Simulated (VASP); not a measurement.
## GaCl3: single point with PBE

GaCl3:

```
CELL_PARAMETERS angstrom
6.91577 0.00000 0.00000
3.45531 6.07042 0.00000
3.45172 1.91893 5.84231
ATOMIC_POSITIONS crystal
Ga 0.34219 0.22788 0.08732
Ga 0.65781 0.77212 0.91268
Cl 0.81469 0.81026 0.56021
Cl 0.18531 0.18974 0.43979
Cl 0.69593 0.44143 0.16779
Cl 0.30407 0.55857 0.83221
Cl 0.73596 0.00043 0.99993
Cl 0.26404 0.99957 0.00007
```

The cell comes from a database or a generator and needn't be the stable form of this composition.

```
Program             : VASP 6.6.1
Task                : single point
Functional          : PBE
Potentials or basis : VASP PAW PBE potentials, release 64 (Ga_d, Cl)
Cutoff              : 520 eV
k mesh              : 5 × 5 × 5
Occupations         : fermi-dirac, width 0.05 eV
Spin                : no spin polarisation
```

The pressure is 1.5 GPa, the largest force is 0.266 eV/Å and the band gap on the k mesh is 4.19 eV, indirect (least direct gap 4.21 eV).

Forces on the atoms (eV/Å):
```
Ga   0.000  0.033 -0.021
Ga   0.000 -0.033  0.021
Cl  -0.001 -0.073 -0.256
Cl   0.001  0.073  0.256
Cl  -0.001 -0.130  0.178
Cl   0.001  0.130 -0.178
Cl   0.249  0.001  0.000
Cl  -0.249 -0.001  0.000
```

Stress tensor (GPa, compression positive):
```
1.33 0.00 0.00
0.00 1.46 0.00
0.00 0.00 1.61
```

Levels at points of the mesh, in eV from the valence-band top:
```tsv
k point	band 31	band 32	band 33	band 34	band 35	band 36	band 37	band 38
(0.00, 0.00, 0.00)	-0.25	-0.14	-0.06	-0.02	4.19	4.49	6.11	7.33
```

It took 13 min on 1 thread of Intel(R) Xeon(R) 6975P-C (Granite Rapids) (shared host), peak memory 0.73 GiB.

Caveat: an odd mesh through Γ misses points on the zone boundary, where band edges often lie. Expect the measured gap to be larger: semilocal functionals such as PBE lack the derivative discontinuity.
